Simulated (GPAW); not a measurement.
# AlPt3 (Pm-3m) in GPAW: reference runs

How does AlPt3 come out in PBE? The cell is run as given.

Everything below comes from runs of GPAW 26.7.0. Logs are shortened: lines on timing, memory, paths and dates and some standing lists are left out, and cuts for length are marked. The log counts tension as positive stress, the text compression.

### 1 Starting point

The structure is cubic, space group Pm-3m (No. 221). The conventional cell has a = 3.890 Å, b = 3.890 Å, c = 3.890 Å, α = 90.00°, β = 90.00°, γ = 90.00°. Pt (site symmetry 4/mmm) is surrounded by 8 Pt at 2.75 Å and 4 Al at 2.75 Å. Around Al (site symmetry m-3m) lie 12 Pt at 2.75 Å.

The cell comes from a database or a generator and needn't be the stable form of this composition.

### 2 Single point, PBE

The input, run.py:

```python
from ase import Atoms
from ase.dft.bandgap import bandgap
from ase.io import write
from ase.units import Bohr, GPa
from gpaw import GPAW, PW
from gpaw.elf import elf_from_dft_calculation

atoms = Atoms(['Pt', 'Pt', 'Pt', 'Al'],
              cell=[[3.88993174, 0.0, 0.0],
                    [0.0, 3.88993174, 0.0],
                    [0.0, 0.0, 3.88993174]],
              scaled_positions=[[0.5, 0.0, 0.5],
                                [0.5, 0.5, 0.0],
                                [0.0, 0.5, 0.5],
                                [0.0, 0.0, 0.0]],
              pbc=True)

calc = GPAW(mode=PW(600),
            xc='PBE',
            kpts={'size': (7, 7, 7), 'gamma': True},
            occupations={'name': 'fermi-dirac', 'width': 0.05},
            nbands=45,
            convergence={'density': 1e-05, 'energy': 1e-05},
            maxiter=150,
            txt='gpaw.txt')
atoms.calc = calc
energy = atoms.get_potential_energy()
forces = atoms.get_forces()
stress = atoms.get_stress()
calc.write('gs.gpw')
write('result.traj', atoms)
print(f'Energy: {energy:.6f} eV')
print('Forces (eV/A):')
print(forces.round(4))
print('Stress (GPa):', (stress / GPa).round(3))
print('Fermi level:', round(calc.get_fermi_level(), 4), 'eV')
print(f'Gap: {bandgap(calc)[0]:.4f} eV, direct: {bandgap(calc, direct=True)[0]:.4f} eV')

# fields on the real-space grid
write('density.cube', atoms, data=calc.get_pseudo_density() * Bohr**3)
write('potential.cube', atoms, data=calc.get_electrostatic_potential())
write('elf.cube', atoms, data=elf_from_dft_calculation(calc).data)
```

Potentials or basis: GPAW PAW data sets (gpaw-data 1.2.1), pw.

Started as:

```sh
> OMP_NUM_THREADS=1 python run.py
```

gpaw.txt:

```text
__  _  _
 | _ |_)|_||  |
 |__||  | ||/\| - 26.7.0

Input parameters:
  mode=PW(ecut=600.0),
  convergence={'density': 1e-05, 'energy': 1e-05},
  kpts=MonkhorstPack(size=(7, 7, 7), gamma=True),
  maxiter=150,
  nbands=45,
  occupations=Occupations(name='fermi-dirac', width=0.05),
  xc=XC(name='PBE')

Diagonalizing LCAO Hamiltonian
Converting LCAO to pw mode
   .---------.
  /|         |
 * |         |
 |Pt         |
 | |         |
 | .--Pt-----.
 |/    Pt   /
 Al--------*

Atoms  # Å, Bohr magnetons
|   | symbol |        x |        y |        z |    initial magnetic moments |
|---|--------|----------|----------|----------|-----------------------------|
| 0 |     Pt | 1.944966 | 0.000000 | 1.944966 | ( 0.0000,  0.0000,  0.0000) |
| 1 |     Pt | 1.944966 | 1.944966 | 0.000000 | ( 0.0000,  0.0000,  0.0000) |
| 2 |     Pt | 0.000000 | 1.944966 | 1.944966 | ( 0.0000,  0.0000,  0.0000) |
| 3 |     Al | 0.000000 | 0.000000 | 0.000000 | ( 0.0000,  0.0000,  0.0000) |

Unit cell  # Å
| periodic |        x |        y |        z |  lengths |    angles |
|----------|----------|----------|----------|----------|-----------|
|      yes | 3.889932 | 0.000000 | 0.000000 | 3.889932 | 90.000000 |
|      yes | 0.000000 | 3.889932 | 0.000000 | 3.889932 | 90.000000 |
|      yes | 0.000000 | 0.000000 | 3.889932 | 3.889932 | 90.000000 |

Number of symmetries: 48
Symmetry operations  # r_c * U_cc + t_c -> r_c
|    | kind |            matrix            |
|----|------|------------------------------|
|  0 |  E   |  1, 0, 0,  0, 1, 0,  0, 0, 1 |
|  1 |  σ   |  1, 0, 0,  0, 1, 0,  0, 0,-1 |
|  2 |  σ   |  1, 0, 0,  0, 0, 1,  0, 1, 0 |
|  3 |  C4  |  1, 0, 0,  0, 0, 1,  0,-1, 0 |
|  4 |  C4  |  1, 0, 0,  0, 0,-1,  0, 1, 0 |
|  5 |  σ   |  1, 0, 0,  0, 0,-1,  0,-1, 0 |
|  6 |  σ   |  1, 0, 0,  0,-1, 0,  0, 0, 1 |
|  7 |  C2  |  1, 0, 0,  0,-1, 0,  0, 0,-1 |
|  8 |  σ   |  0, 1, 0,  1, 0, 0,  0, 0, 1 |
|  9 |  C2  |  0, 1, 0,  1, 0, 0,  0, 0,-1 |
| 10 |  C3  |  0, 1, 0,  0, 0, 1,  1, 0, 0 |
| 11 |  S6  |  0, 1, 0,  0, 0, 1, -1, 0, 0 |
| 12 |  S6  |  0, 1, 0,  0, 0,-1,  1, 0, 0 |
| 13 |  C3  |  0, 1, 0,  0, 0,-1, -1, 0, 0 |
| 14 |  C4  |  0, 1, 0, -1, 0, 0,  0, 0, 1 |
| 15 |  S4  |  0, 1, 0, -1, 0, 0,  0, 0,-1 |
| 16 |  C3  |  0, 0, 1,  1, 0, 0,  0, 1, 0 |
| 17 |  S6  |  0, 0, 1,  1, 0, 0,  0,-1, 0 |
| 18 |  σ   |  0, 0, 1,  0, 1, 0,  1, 0, 0 |
| 19 |  C4  |  0, 0, 1,  0, 1, 0, -1, 0, 0 |
| 20 |  C2  |  0, 0, 1,  0,-1, 0,  1, 0, 0 |
| 21 |  S4  |  0, 0, 1,  0,-1, 0, -1, 0, 0 |
| 22 |  S6  |  0, 0, 1, -1, 0, 0,  0, 1, 0 |
| 23 |  C3  |  0, 0, 1, -1, 0, 0,  0,-1, 0 |
| 24 |  S6  |  0, 0,-1,  1, 0, 0,  0, 1, 0 |
| 25 |  C3  |  0, 0,-1,  1, 0, 0,  0,-1, 0 |
| 26 |  C4  |  0, 0,-1,  0, 1, 0,  1, 0, 0 |
| 27 |  σ   |  0, 0,-1,  0, 1, 0, -1, 0, 0 |
| 28 |  S4  |  0, 0,-1,  0,-1, 0,  1, 0, 0 |
| 29 |  C2  |  0, 0,-1,  0,-1, 0, -1, 0, 0 |
| 30 |  C3  |  0, 0,-1, -1, 0, 0,  0, 1, 0 |
| 31 |  S6  |  0, 0,-1, -1, 0, 0,  0,-1, 0 |
| 32 |  C4  |  0,-1, 0,  1, 0, 0,  0, 0, 1 |
| 33 |  S4  |  0,-1, 0,  1, 0, 0,  0, 0,-1 |
| 34 |  S6  |  0,-1, 0,  0, 0, 1,  1, 0, 0 |
| 35 |  C3  |  0,-1, 0,  0, 0, 1, -1, 0, 0 |
| 36 |  C3  |  0,-1, 0,  0, 0,-1,  1, 0, 0 |
| 37 |  S6  |  0,-1, 0,  0, 0,-1, -1, 0, 0 |
| 38 |  σ   |  0,-1, 0, -1, 0, 0,  0, 0, 1 |
| 39 |  C2  |  0,-1, 0, -1, 0, 0,  0, 0,-1 |
| 40 |  σ   | -1, 0, 0,  0, 1, 0,  0, 0, 1 |
| 41 |  C2  | -1, 0, 0,  0, 1, 0,  0, 0,-1 |
| 42 |  C2  | -1, 0, 0,  0, 0, 1,  0, 1, 0 |
| 43 |  S4  | -1, 0, 0,  0, 0, 1,  0,-1, 0 |
| 44 |  S4  | -1, 0, 0,  0, 0,-1,  0, 1, 0 |
| 45 |  C2  | -1, 0, 0,  0, 0,-1,  0,-1, 0 |
| 46 |  C2  | -1, 0, 0,  0,-1, 0,  0, 0, 1 |
| 47 |  i   | -1, 0, 0,  0,-1, 0,  0, 0,-1 |

BZ-sampling:
  Number of BZ points: 343
  Number of IBZ points: 20

  Monkhorst-Pack size: [7, 7, 7]
  Monkhorst-Pack shift: [0, 0, 0]

K-points  # in reciprocal-cell coordinates
|     |                                coordinates |     weight |
|-----|--------------------------------------------|------------|
|   0 | (  0.00000000,   0.00000000,   0.00000000) | 0.00291545 |
|   1 | (  0.14285714,   0.00000000,   0.00000000) | 0.01749271 |
|   2 | (  0.14285714,   0.14285714,   0.00000000) | 0.03498542 |
|   3 | (  0.14285714,   0.14285714,   0.14285714) | 0.02332362 |
|   4 | (  0.28571429,   0.00000000,   0.00000000) | 0.01749271 |
|   5 | (  0.28571429,   0.14285714,   0.00000000) | 0.06997085 |
|   6 | (  0.28571429,   0.14285714,   0.14285714) | 0.06997085 |
|   7 | (  0.28571429,   0.28571429,   0.00000000) | 0.03498542 |
|   8 | (  0.28571429,   0.28571429,   0.14285714) | 0.06997085 |
|   9 | (  0.28571429,   0.28571429,   0.28571429) | 0.02332362 |
| ... |                                            |            |
|  19 | (  0.42857143,   0.42857143,   0.42857143) | 0.02332362 |

Plane wave coefficients: 1978
Cutoff: 600.0 eV

Spin-components: 1 (collinear spins)
Bands:           45
Projectors:      23
Spin-degeneracy: 2
Datatype:        complex128

Parallelization:
  kpt:    1
  domain: 1
  band:   1

Density:
  Valence electrons: 51.0
  Components: 1
  Grid points: [24 24 24]
  Charge: 0.0  # |e|

Potential:
  Grid points: [24 24 24]

species:
  Pt:
    name:    Platinum
    Z:       78.0
    valence: 16
    core:    62
    charge:  0.0  # [|e|]
    compensation charges:
      type: gauss
      rc: 0.41  # [Å]
      lmax: 2
    cutoffs:
      filter: 2.26  # [Å]
      core: 2.26  # [Å]
    projectors
    | kind |    occ | energy [eV] | rcut [Å] |
    |------|--------|-------------|----------|
    |   6s |  1.000 |      -5.628 |    1.307 |
    |   5p |  6.000 |     -56.051 |    1.371 |
    |   6p |  0.000 |      -0.845 |    1.371 |
    |   5d |  9.000 |      -6.153 |    1.307 |
    |    s |        |      21.583 |    1.307 |
    |    d |        |      21.058 |    1.307 |

    Using partial waves for Pt as LCAO basis

  Al:
    name:    Aluminium
    Z:       13.0
    valence: 3
    core:    10
    charge:  0.0  # [|e|]
    compensation charges:
      type: gauss
      rc: 0.34  # [Å]
      lmax: 2
    cutoffs:
      filter: 1.91  # [Å]
      core: 2.36  # [Å]
    projectors
    | kind |    occ | energy [eV] | rcut [Å] |
    |------|--------|-------------|----------|
    |   3s |  2.000 |      -7.753 |    1.085 |
    |   3p |  1.000 |      -2.712 |    1.085 |
    |    s |        |      19.459 |    1.085 |
    |    p |        |      24.499 |    1.085 |
    |    d |        |       0.000 |    1.085 |

    Using partial waves for Al as LCAO basis

Reference energy: -1507729.511567  # eV

eigensolver:
  PPCG
  Converge bands: occupied
  niter=2

density mixing:
  MSR1-Mixer
  Pratt-step length: 0.05
  Maximum mixing coefficient: 0.75
  Old densities: 10
  SVD Regularization: 0.005
  Good broyden scale: 1.0
  Trust region scale: 1.0
  Backstep threshold: 4.0
  History deletion threshold: 6.0
  Fourier metric: weight=20.0, sigma=0.015

occupation numbers:
  Fermi-Dirac:
    width: 0.0500  # eV

poisson solver:
  ecut: 4800.0  # eV

xc functional:
  name: PBE with 2 nearest neighbor stencil

convergence criteria:
[... 6 lines left out ...]
|iter     | |      energy | eigst |  dens |
|---------|-|-------------|-------|-------|
|iter:   1| |  -27.258545 | +0.58 |       |
|iter:   2| |  -27.218051 | -1.61 | -1.14 |
|iter:   3| |-130198538685.293854 |+10.83 | -1.14 |
|iter:   4| |  -24.926888 | +2.24 | +4.06 |
|iter:   5| |  -25.841058 | +0.24 | -0.68 |
|iter:   6| |  -25.788833 | -1.50 | -1.39 |
|iter:   7| |  -25.712115 | -2.81 | -1.94 |
|iter:   8| |  -25.707220 | -3.71 | -2.38 |
|iter:   9| |  -25.707028 | -4.71 | -2.88 |
|iter:  10| |  -25.707042c| -5.58 | -3.47 |
|iter:  11| |  -25.707044c| -7.05 | -4.26 |
|iter:  12| |  -25.707044c| -7.92c| -4.74 |
|iter:  13| |  -25.707044c| -9.62c| -5.65c|

Converged in 13 steps
Energy contributions relative to reference atoms: (reference = -1507729.511567)

Energy contributions:
  Kinetic:         -12.166579
  Coulomb:           8.039508
  Zero:             -1.540875
  External:          0.000000
  Xc:              -20.027403
  Entropy:          -0.023390
  Spinorbit:         0.000000
  ----------------------------
  Free energy:     -25.718739
  Extrapolated:    -25.707044

dipole moment: (-19.974675, -19.974675, -19.974675)  # |e|*Ang

Fermi level: 11.350
Eigenvalues  # (at kpt = [0.000, 0.000, 0.000])
| band index |      eig [eV] | occ [0-2] |
|------------|---------------|-----------|
|          0 |       -41.605 |     2.000 |
|        ... |               |           |
|         13 |         5.444 |     2.000 |
|         14 |         5.444 |     2.000 |
|         15 |         5.444 |     2.000 |
|         16 |         8.873 |     2.000 |
|         17 |         8.873 |     2.000 |
|         18 |         8.873 |     2.000 |
[... 8 lines left out ...]
|         27 |        11.950 |     0.000 |
|         28 |        17.485 |     0.000 |
|        ... |               |           |
|         44 |        31.699 |     0.000 |

No gap
No difference between direct/indirect transitions

Forces  # eV/Ang
|        x |        y |        z |
|----------|----------|----------|
|  0.00000 | -0.00000 |  0.00000 |  # Pt   0
|  0.00000 |  0.00000 |  0.00000 |  # Pt   1
| -0.00000 |  0.00000 |  0.00000 |  # Pt   2
| -0.00000 |  0.00000 | -0.00000 |  # Al   3

Stress tensor  # eV/Ang^3
|         x |         y |         z |
|-----------|-----------|-----------|
| -0.034500 | -0.000000 |  0.000000 |
| -0.000000 | -0.034500 |  0.000000 |
|  0.000000 |  0.000000 | -0.034500 |

# Writing to gs.gpw (mode='')
```

Wall time 41 s (1 thread of Arm Neoverse V2, shared host); peak memory 0.19 GiB.

What came out:

| Quantity | Value |
| --- | --- |
| Free energy | -25.7187 eV |
| Pressure | 5.5 GPa |
| Band gap on the k mesh | none (metal or under the smearing width) |

Levels at points of the mesh, in eV from the Fermi level:
```
           k point  band 23  band 24  band 25  band 26  band 27  band 28
(0.00, 0.00, 0.00)     0.21     0.21     0.21     0.60     0.60     0.60
```

Spin-orbit coupling is left out, which matters for the levels of Pt.
